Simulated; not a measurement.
## Relaxing Si$_{9}$O$_{19}$

Computed with DFT PBE, scalar-relativistic, plane waves, PAW. (420 eV cutoff, 2×2×2 k-mesh, shifted by half a step, Gaussian smearing of 0.01 eV, no spin polarisation)

What was changed: O interstitial, charge -2, atoms relaxed at the host's cell.

In a supercell of 28 atoms the defect feels its periodic images.

Spin polarisation was left out.

Command:

```bash
dft run input.yaml --threads 4 --pin off --max-ram 10240MiB --backend cpu --events-out ev --progress --plain --runs-dir out
```

Input:

```yaml
crystal:
  lattice:
    - [2.5100214627, 4.3474847016, -5.5094746217]
    - [2.5100214628, -4.3474847015, -5.5094746217]
    - [-5.0200429255, 0.0, -5.5094746217]
  atoms:
    - { symbol: Si, position: [0.7049461181, 0.1579541955, 0.1612996248] }
    - { symbol: Si, position: [0.3467510424, 0.8168045341, 0.8499735351] }
    - { symbol: Si, position: [0.0070350637, 0.485366763, 0.4926584902] }
    - { symbol: Si, position: [0.9170552419, 0.4873019197, 0.9095778406] }
    - { symbol: Si, position: [0.5988011237, 0.123027157, 0.6175045396] }
    - { symbol: Si, position: [0.2762791799, 0.7844988984, 0.2946149248] }
    - { symbol: Si, position: [0.7255707785, 0.720056998, 0.221334406] }
    - { symbol: Si, position: [0.3637730273, 0.3750697372, 0.9279668611] }
    - { symbol: Si, position: [0.0476899053, 0.0420145829, 0.5948424253] }
    - { symbol: O, position: [0.6225169436, 0.197584878, 0.3809275375] }
    - { symbol: O, position: [0.2872914408, 0.8658367917, 0.0632116146] }
    - { symbol: O, position: [0.8711121118, 0.5464400593, 0.6941296723] }
    - { symbol: O, position: [0.0983774148, 0.2505297646, 0.5453080328] }
    - { symbol: O, position: [0.7905835307, 0.9196766737, 0.1892559191] }
    - { symbol: O, position: [0.4335718781, 0.5861238757, 0.8717344402] }
    - { symbol: O, position: [0.8144786159, 0.060840029, 0.6627040026] }
    - { symbol: O, position: [0.4943607198, 0.7369690703, 0.3288788742] }
    - { symbol: O, position: [0.1423155327, 0.4993596891, 0.8499615902] }
    - { symbol: O, position: [0.8543036316, 0.5450545044, 0.3568669714] }
    - { symbol: O, position: [0.546791298, 0.2221379364, 0.0332156732] }
    - { symbol: O, position: [0.1475463132, 0.9014331084, 0.771077853] }
    - { symbol: O, position: [0.7682154992, 0.6589663256, 0.018095151] }
    - { symbol: O, position: [0.4552774677, 0.2914597512, 0.7224841671] }
    - { symbol: O, position: [0.1335113411, 0.9513688451, 0.4051711959] }
    - { symbol: O, position: [0.8775328498, 0.2735420581, 0.0393314446] }
    - { symbol: O, position: [0.5115261175, 0.9291964824, 0.6979717375] }
    - { symbol: O, position: [0.1830803177, 0.5937207896, 0.3881772229] }
    - { symbol: O, position: [0.2126271279, 0.3126144417, 0.1377458637] }
  host:
    lattice:
      - [5.0200429255, 0.0, 0.0]
      - [-2.5100214628, 4.3474847015, 0.0]
      - [0.0, 0.0, 5.5094746217]
    atoms:
      - { symbol: Si, position: [0.5234748573, 0.5234748573, 0.0] }
      - { symbol: Si, position: [0.0, 0.4765251427, 0.6666666667] }
      - { symbol: Si, position: [0.4765251427, 0.0, 0.3333333333] }
      - { symbol: O, position: [0.2557642082, 0.4144596219, 0.7945742551] }
      - { symbol: O, position: [0.5855403781, 0.8413045863, 0.1279075884] }
      - { symbol: O, position: [0.1586954137, 0.7442357918, 0.4612409217] }
      - { symbol: O, position: [0.4144596219, 0.2557642082, 0.2054257449] }
      - { symbol: O, position: [0.7442357918, 0.1586954137, 0.5387590783] }
      - { symbol: O, position: [0.8413045863, 0.5855403781, 0.8720924116] }
total_charge: -2
basis:
  ecutwfc: 420
  xc_grid: 2
kpoints:
  mp_grid: { grid: [2, 2, 2], shift: [0.5, 0.5, 0.5] }
hamiltonian:
  xc: pbe
scf:
  occupations: { method: gaussian, width: 0.01 }
output:
  forces: true
  stress: false
  eigenvalues: true
  charged_corrections:
    defect_position: [0.23611111, 0.36111111, 0.23611111]
    epsilon: [[4.5605, 0.0, 0.0], [0.0, 4.5605, 0.0], [0.0, 0.0, 4.7897]]
  write_density: true
  write_potential: true
  elf: true
  volumetric_format: npy
relax:
  adjacent_minimum: "off"
  f_tol: 0.025
  max_steps: 45
```

F is the free energy.

Steps:

| step | F − F(1) (eV) | largest force component (eV/Å) |
| --- | --- | --- |
| 1 | 0.0000 | 3.621 |
| 2 | -0.4441 | 2.652 |
| 3 | -0.7523 | 0.655 |
| 4 | -0.8721 | 0.345 |
| 5 | -1.0668 | 1.024 |
| 6 | -1.4669 | 1.012 |
| 7 | -1.4478 | 2.540 |
| 8 | -1.6676 | 0.607 |
| 9 | -1.7638 | 0.296 |
| 10 | -1.8093 | 0.091 |
| 11 | -1.8199 | 0.075 |
| 12 | -1.8240 | 0.037 |
| 13 | -1.8245 | 0.094 |
| 14 | -1.8250 | 0.018 |
| 15 | -1.8250 | 0.018 |

Relaxed structure:

```yaml
crystal:
  lattice:
    - [2.51002, 4.34748, -5.50947]
    - [2.51002, -4.34748, -5.50947]
    - [-5.02004, 0.00000, -5.50947]
  atoms:
    - { symbol: Si, position: [0.67179, 0.17410, 0.17251] }
    - { symbol: Si, position: [0.34760, 0.81791, 0.84463] }
    - { symbol: Si, position: [0.99314, 0.49959, 0.52489] }
    - { symbol: Si, position: [0.97263, 0.45279, 0.93364] }
    - { symbol: Si, position: [0.61654, 0.10695, 0.62148] }
    - { symbol: Si, position: [0.28325, 0.78366, 0.28383] }
    - { symbol: Si, position: [0.73280, 0.71257, 0.22590] }
    - { symbol: Si, position: [0.34273, 0.37829, 0.92272] }
    - { symbol: Si, position: [0.06672, 0.04971, 0.57571] }
    - { symbol: O, position: [0.61181, 0.20861, 0.39486] }
    - { symbol: O, position: [0.28777, 0.87525, 0.05360] }
    - { symbol: O, position: [0.86405, 0.53513, 0.73460] }
    - { symbol: O, position: [0.09116, 0.26702, 0.53377] }
    - { symbol: O, position: [0.74554, 0.93476, 0.19727] }
    - { symbol: O, position: [0.41192, 0.58795, 0.87177] }
    - { symbol: O, position: [0.84611, 0.02830, 0.62732] }
    - { symbol: O, position: [0.50628, 0.69219, 0.30232] }
    - { symbol: O, position: [0.18715, 0.46323, 0.76187] }
    - { symbol: O, position: [0.82770, 0.56473, 0.40027] }
    - { symbol: O, position: [0.47629, 0.25650, 0.09842] }
    - { symbol: O, position: [0.15148, 0.91574, 0.76323] }
    - { symbol: O, position: [0.83334, 0.64968, 0.02293] }
    - { symbol: O, position: [0.51169, 0.24683, 0.76536] }
    - { symbol: O, position: [0.19166, 0.96422, 0.38680] }
    - { symbol: O, position: [0.85430, 0.26718, 0.04183] }
    - { symbol: O, position: [0.52205, 0.91761, 0.69365] }
    - { symbol: O, position: [0.15480, 0.62404, 0.37998] }
    - { symbol: O, position: [0.13062, 0.36043, 0.09086] }
```

The run converged. Time: 27 s on 4 threads of AMD EPYC 9R45 96-Core Processor (Zen 5) (shared host), peak memory 1 GiB.